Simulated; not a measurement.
Charge transition levels of the Li on the Mg site in MgO, term by term

Theory: DFT LDA, scalar-relativistic, plane waves, PAW. Run with 420 eV cutoff, 2×2×2 k-mesh, shifted by half a step, Gaussian smearing of 0.01 eV, collinear spin in charge 0 alone.

Host crystal, relaxed:

```
Mg O
1.0
     0.00000    2.07958    2.07958
     2.07958    0.00000    2.07958
     2.07958    2.07958    0.00000
Mg O
1 1
Direct
  0.00000 0.00000 0.00000
  0.50000 0.50000 0.50000
```

The Li on the Mg site was set at (0.000, 0.000, 0.000) of the host cell, in a supercell of 32 sites (288 Å³), relaxed at fixed cell in each charge q, from a start with the atoms near it displaced at random. The host's Kohn–Sham gap is 5.03 eV and its static dielectric constant 9.8 (mean). For each charge: the supercell's free energy over the neutral one with q electrons exchanged at the valence band top, F(q) − F(0) + qE_v; the image-charge term; and the term that aligns the potential far from the defect with the host's.

| q | F(q) − F(0) + qE_v (eV) | image charge (eV) | alignment (eV) |
| --- | --- | --- | --- |
| 0 | 0.000 | 0.000 | 0.000 |
| -1 | -0.556 | 0.323 | 0.287 |

Q: Add the terms and find the levels between neighbouring charges, ε(q/q′) = [A(q′) − A(q)]/(q − q′), with and without the two corrections.

A: A(q): 0.000 eV for 0, 0.054 eV for -1.
| level | corrected (eV over E_v) | uncorrected (eV) |
| --- | --- | --- |
| (0/-1) | 0.05 | -0.56 |

As a check, a point charge in a simple cubic cell of this volume has q²αe²/(2εL) = 0.317 q² eV (e² = 14.40 eV Å, α = 2.837, L = 6.60 Å); the shape of the real cell can change it somewhat. The term grows as q², so it pushes donor levels down and acceptor levels up. The program doubts the alignment for q = -1, so levels beside it are uncertain by about that term.

Q: Which of these charges is lowest with the Fermi level at the valence band top, at mid-gap and at the conduction band bottom?

A: The line A(q) + qE_F that lies lowest gives the charge: 0 at E_F = 0.00 eV, -1 at E_F = 2.52 eV, -1 at E_F = 5.03 eV. In charge 0 the cell has partly filled levels, from a carrier spread over the host's bands, a defect level that the small cell broadens into a band, or a degenerate defect level, so the levels beside it are doubtful. Without the alignment that the program doubts, the level (0/-1) would lie at -0.23 eV, outside the gap, so these runs don't decide whether the defect changes charge there. Charges beyond those computed could lie lower near the band edges.

Cost: 3 runs of about 20 core-minutes in all, on AMD EPYC (Zen 3) (shared hosts).